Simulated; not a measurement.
## Two states of TiFe2O5

```
CELL_PARAMETERS angstrom
1.85578 4.87733 0.00000
1.85578 -4.87733 0.00000
0.00000 0.00000 -9.89416
ATOMIC_POSITIONS crystal
Ti 0.19000 0.81000 0.75000
Ti 0.81000 0.19000 0.25000
Fe 0.13500 0.86500 0.44000
Fe 0.86500 0.13500 0.94000
Fe 0.86500 0.13500 0.56000
Fe 0.13500 0.86500 0.06000
O 0.73000 0.27000 0.75000
O 0.27000 0.73000 0.25000
O 0.04500 0.95500 0.89000
O 0.95500 0.04500 0.39000
O 0.95500 0.04500 0.11000
O 0.04500 0.95500 0.61000
O 0.31000 0.69000 0.90500
O 0.69000 0.31000 0.40500
O 0.69000 0.31000 0.09500
O 0.31000 0.69000 0.59500
```

Level: PBE, with U_eff = 5.96 eV on Fe d, U_eff = 4.97 eV on Ti d (all-electron-ortho-atomic projectors); 420 eV; 5×5×2 Γ-centred mesh; fermi-dirac occupations (width 0.1 eV); the program, fixed geometry.

State A: Fe3 up, Fe4 down, Fe5 down, Fe6 down (collinear spin). State B: Fe3 down, Fe4 down, Fe5 up, Fe6 up (collinear spin).

Which state is lower, and how do they differ?

State B is lower by 5.5 meV an atom at zero smearing.

```
state  free energy (meV/atom)  largest moment in a small sphere (μB)  net moment (μB/cell)  gap on mesh (eV)  pressure (GPa)  largest force (eV/Å)
    A                     5.5                                   3.79                 10.00              2.12            17.8                  2.82
    B                     0.0                                   3.77                  0.00              2.80            17.5                  2.56
```

Origin: a database entry at a rescaled volume. Caveats: an odd or shifted mesh can miss the band edges, so this level's true gap may be smaller; forces this large suggest misplaced atoms in the database entry; atoms or cell far from equilibrium; gaps of Fe, Co and Ni magnets come out low on these datasets.

Two timed runs behind this (inputs of 16 atoms) took 3.2 min of wall time each, on 2 threads of Intel Xeon Platinum 8259CL (Skylake/Cascade Lake). Launch command: `dft run input.yaml --threads 2 --pin off --max-ram 5120MiB --backend cpu --events-out ev --progress --plain --runs-dir out`. The hosts were shared, so the times are rough. The program was a development build.
